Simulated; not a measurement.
**Convergence test, AlCu**

These are results of an electronic-structure code, DFT PBE, scalar-relativistic, plane waves, PAW, not measurements.

```cif
data_structure
_symmetry_space_group_name_H-M 'P 1'
_symmetry_Int_Tables_number 1
_cell_length_a 6.3723
_cell_length_b 6.3723
_cell_length_c 6.9130
_cell_angle_alpha 122.845
_cell_angle_beta 122.845
_cell_angle_gamma 37.580
_cell_volume 140.31
loop_
_atom_site_label
_atom_site_type_symbol
_atom_site_fract_x
_atom_site_fract_y
_atom_site_fract_z
_atom_site_occupancy
Al1 Al 0.50000 0.50000 0.50000 1
Al2 Al 0.15500 0.15500 0.85300 1
Al3 Al 0.84500 0.84500 0.14700 1
Al4 Al 0.38200 0.38200 0.77700 1
Al5 Al 0.61800 0.61800 0.22300 1
Cu1 Cu 0.00000 0.00000 0.00000 1
Cu2 Cu 0.25600 0.25600 0.27200 1
Cu3 Cu 0.74400 0.74400 0.72800 1
Cu4 Cu 0.10900 0.10900 0.44600 1
Cu5 Cu 0.89100 0.89100 0.55400 1
```

| Property | Result |
| --- | --- |
| plane-wave cutoff | 420 eV |
| occupation rule | Gaussian smearing, 0.1 eV |
| spin treatment | unpolarised |

The atoms stay fixed while the half-step-shifted k-point mesh is varied. ΔE is the energy extrapolated to zero smearing, less that of the reference run (10×10×10 Γ-centred mesh, Gaussian smearing 0.1 eV). The cell isn't necessarily relaxed at this level. Pressure is positive in compression.

```json
{"shifted mesh": "4×4×4", "ΔE (meV/atom)": "-1.25", "P (GPa)": "0.49", "largest change of a force component (eV/Å)": "0.050", "irreducible points": "20"}
{"shifted mesh": "6×6×6", "ΔE (meV/atom)": "?", "P (GPa)": "?", "largest change of a force component (eV/Å)": "?", "irreducible points": "?"}
{"shifted mesh": "8×8×8", "ΔE (meV/atom)": "-0.22", "P (GPa)": "0.68", "largest change of a force component (eV/Å)": "0.013", "irreducible points": "144"}
```

**Question.** Fill in the withheld rows.

**Answer.** The withheld rows:

```
shifted mesh  ΔE (meV/atom) P (GPa) largest change of a force component (eV/Å) irreducible points
       6×6×6           1.35     0.68                                       0.020                  63
```

Cost: 3 runs of about 2.3 core-minutes in all, on Intel Xeon Platinum 8259CL (Skylake/Cascade Lake) (shared hosts).